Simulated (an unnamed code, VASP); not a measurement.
## CuO (Tenorite): VASP beside the unnamed code

The input INCAR:

```
SYSTEM = CuO
PREC = Accurate
ENCUT = 520
EDIFF = 1E-6
ISMEAR = -1
SIGMA = 0.05
LREAL = .FALSE.
LASPH = .TRUE.
NELM = 60
ALGO = Normal
ISIF = 2
LWAVE = .FALSE.
LCHARG = .TRUE.
GGA = PS
LELF = .TRUE.
LVHAR = .TRUE.
NBANDS = 25
```

File KPOINTS:

```
Automatic mesh
0
G
  10 10 5
  0 0 0
```

File POSCAR:

```
CuO
1.0
    2.3601779360     -1.7247473506      0.0000000000
    2.3601779360      1.7247473506      0.0000000000
   -0.8662535568      0.0000000000      5.0929435705
Cu O
2 2
Direct
    0.4968000000      0.0032000000      0.5000000000
    0.0032000000      0.4968000000      0.0000000000
    0.4056000000      0.5714000000      0.7537000000
    0.5714000000      0.4056000000      0.2537000000
```

input.yaml

```yaml
crystal:
  lattice:
    - [2.360177936, -1.7247473506, 0.0]
    - [2.360177936, 1.7247473506, 0.0]
    - [-0.8662535568, 0.0, 5.0929435705]
  atoms:
    - { symbol: Cu, position: [0.4968, 0.0032, 0.5] }
    - { symbol: Cu, position: [0.0032, 0.4968, 0.0] }
    - { symbol: O, position: [0.4056, 0.5714, 0.7537] }
    - { symbol: O, position: [0.5714, 0.4056, 0.2537] }
kpoints:
  mp_grid: { grid: [10, 10, 5] }
scf:
  occupations: { method: fermi_dirac, width: 0.05 }
hamiltonian:
  xc: pbesol
  pseudopotentials: { kind: all_electron, lapw: { basis_error: 0.002 } }
output:
  forces: true
  stress: true
  eigenvalues: true
```

Change from the starting cell: volume scaled by 1.02.

Alike in both runs: task single point; functional PBEsol; k mesh 10 × 10 × 5; occupations fermi-dirac, width 0.05 eV; no spin polarisation.

|  | VASP | unnamed code |
| --- | --- | --- |
| version | VASP 6.6.1 | unnamed code |
| potentials or method | VASP PAW PBE potentials, release 64 (Cu, O) | all-electron LAPW, scalar-relativistic |
| plane-wave cutoff (eV) | 520 | see its input |

VASP gave:

```
gap on the k mesh at the Fermi level (eV)       : none
pressure (GPa)                                  : -5.3
largest component of the traceless stress (GPa) : 2.62
rms of the force components (eV/Å)              : 0.412
```

Q: Which values does the unnamed code return?

A: gap on the k mesh at the Fermi level (eV): none; pressure (GPa): -6.0; largest component of the traceless stress (GPa): 2.94; rms of the force components (eV/Å): 0.407.

Atom by atom the forces differ by 0.019 eV/Å (rms over components). A gap of «none» marks a metal or a gap that the smearing closes. The unnamed code ran all-electron here, so the differences hold the error of VASP's frozen core and of both bases.

Caveats: the run has no spin polarisation; semilocal functionals often make such compounds metallic where correlation or magnetic order opens a gap, which also shifts bond lengths; the PAW data sets were made with another functional, which shifts forces and pressure a little (VASP).

Cost of the runs:

|  | VASP | unnamed code |
| --- | --- | --- |
| wall time | not given | 105 s |
| run on | 1 core | 2 threads |
| processor | AMD EPYC 9R45 (Zen 5) | AMD EPYC 7R43 (Zen 3) |
| launch command | `mpirun -np 1 vasp_std > vasp.out` | `dft run input.yaml --threads 2 --pin off --max-ram 6144MiB --backend cpu --events-out ev --progress --plain --runs-dir out` |

Each time is that of a single run on a host shared with other jobs, which can slow it. A run may also have computed things that aren't shown. The unnamed code was a development build.
